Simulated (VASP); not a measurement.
Here is a VASP 6.6.1 calculation.

The input INCAR:

```
ALGO = Fast
EDIFF = 1E-6
ENCUT = 520
GGA = PE
ISIF = 2
ISMEAR = -1
ISPIN = 2
LASPH = True
LCHARG = True
LELF = True
LMAXMIX = 4
LORBIT = 11
LREAL = False
LVHAR = True
LWAVE = False
MAGMOM = 1 1
NBANDS = 22
NELM = 150
PREC = Accurate
SIGMA = 0.05
```

The input KPOINTS:

```
k-points
0
Gamma
  9 9 9
```

File POSCAR:

```
TiNi
1.0
    3.0273872988      0.0000000000      0.0000000000
    0.0000000000      3.0273872988      0.0000000000
    0.0000000000      0.0000000000      3.0273872988
Ni Ti
1 1
Direct
    0.0000000000      0.0000000000      0.0000000000
    0.5000000000      0.5000000000      0.5000000000
```

Potentials or basis: VASP PAW PBE potentials, release 64 (Ni, Ti_sv).

The run is started by

```sh
$ cat potpaw_PBE.64/Ni/POTCAR potpaw_PBE.64/Ti_sv/POTCAR > POTCAR
$ mpirun -np 1 vasp_std > vasp.out
```

Problem. Predict the pressure.

Solution. -2.5 GPa.

Problem. Estimate the net moment.

Solution. 0.01 μB per cell.

Time and hardware: the PBE single point behind this (2 atoms in its input) took 97 s of wall time on one MPI rank of AMD EPYC 7571. The host was shared, so the time is rough.
